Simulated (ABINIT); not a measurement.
SiC (Moissanite 3C):

```xyz
2
Lattice="0.0000 2.1790 2.1790 2.1790 0.0000 2.1790 2.1790 2.1790 0.0000" Properties=species:S:1:pos:R:3 pbc="T T T"
Si    0.0000    0.0000    0.0000
C     3.2685    3.2685    3.2685
```

Base run:

| Property | Result |
| --- | --- |
| Program | ABINIT 10.8.3 (patched build) |
| Functional | r2SCAN |
| Potentials or basis | JTH PAW PBE v2.0 |
| Cutoff | 653 eV |
| k mesh | 13 × 13 × 13 |
| Occupations | fermi-dirac, width 0.05 eV |
| Spin | no spin polarisation |

Its results: band gap on the k mesh 1.76 eV, indirect (least direct gap 5.07 eV); pressure 1.5 GPa.

**Question.** After a change of settings the same cell gave: band gap on the k mesh 1.69 eV, indirect (least direct gap 5.03 eV); pressure 1.5 GPa. Which change was it?
A. k mesh from 13 × 13 × 13 to 8 × 8 × 8
B. potentials or basis from JTH PAW PBE v2.0 to PseudoDojo NC SR PBE v0.4 stringent; cutoff from 653 eV to 1333 eV; k mesh from 13 × 13 × 13 to 10 × 10 × 10
C. functional from r2SCAN to PBEsol; cutoff from 653 eV to 544 eV; fine-grid cutoff from 1251.72 eV to 1088.46 eV

**Answer.** A.

Caveats: the PAW data sets were made with another functional, which shifts forces and pressure a little; an odd mesh through Γ misses points on the zone boundary, where band edges often lie (some runs).

Runs at the PBE level aren't shown here.

Wall-clock times with 2 atoms in the input: PBEsol single point, 17 s; r2SCAN single point (2 runs), 27 to 74 s each; SCAN band structure, 3 min; r2SCAN band structure (2 runs), 5.3 to 12 min each. They ran on one thread of Arm Neoverse V1. Launch command: `abinit run.abi > log 2>&1`. The times give a sense of scale, and aren't a controlled comparison. The hosts were shared with other jobs.
